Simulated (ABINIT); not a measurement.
Input of an ABINIT 10.8.3 (patched build) run:

Contents of run.abi:

```
# Datasets
ndtset 2

# Pseudopotentials
pp_dirpath "./"
pseudos "Pt.GGA_PBE-JTH.xml, Ti.GGA_PBE-JTH.xml"

# Structure
acell 3*1.0
rprim
     7.3787721193     0.0000000000     0.0000000000
     0.0000000000     7.3787721193     0.0000000000
     0.0000000000     0.0000000000     7.3787721193
ntypat 2
znucl 78 22
natom 4
typat 1 1 1 2
chkprim 0
chksymtnons 0
tolsym 1.0e-6
xred
            1/2            1/2            0.0
            1/2            0.0            1/2
            0.0            1/2            1/2
            0.0            0.0            0.0

# Plane-wave basis
ecut 16.0
pawecutdg 32.0
ecutsm 0.5

# Exchange and correlation
ixc -116133

# SCF cycle
nstep 80

# Output
iomode 3
prteig 0
prtebands 0
prtwf 0

# Dataset 1: electrons
kptopt1 1
ngkpt1 5 5 5
nshiftk1 1
shiftk1 0.0 0.0 0.0
nband1 26
occopt1 3
tsmear1 0.2 eV
tolvrs1 1.0e-10
prtden1 1

# Dataset 2: positron in the electrons' density
positron2 1
ixcpositron2 11
getden2 1
kptopt2 0
nkpt2 1
kpt2 0.0 0.0 0.0
nband2 1
occopt2 2
occ2 1.0
posocc2 1.0
toldfe2 1.0e-7
nline2 10
nnsclo2 2
optforces2 0
optstress2 0
prtden2 0
```

Potentials or basis: JTH PAW PBE v2.0.

Launch:

```bash
$ abinit run.abi > log 2>&1
```

What does it give for the positron lifetime, core in the independent-particle model?

108 ps.

Estimate the positron lifetime.

106 ps.

Predict the pressure.

0.2 GPa.

Caveat: the PAW basis is incomplete for the positron; the PAW data sets were made with another functional, which shifts forces and pressure a little. The run has no spin-orbit coupling, so splittings on Pt are missing.

Timing: the ABINIT run behind this (4 atoms in its input) took 31 s of wall time on one thread of Arm Neoverse V1. The host was shared with other jobs.
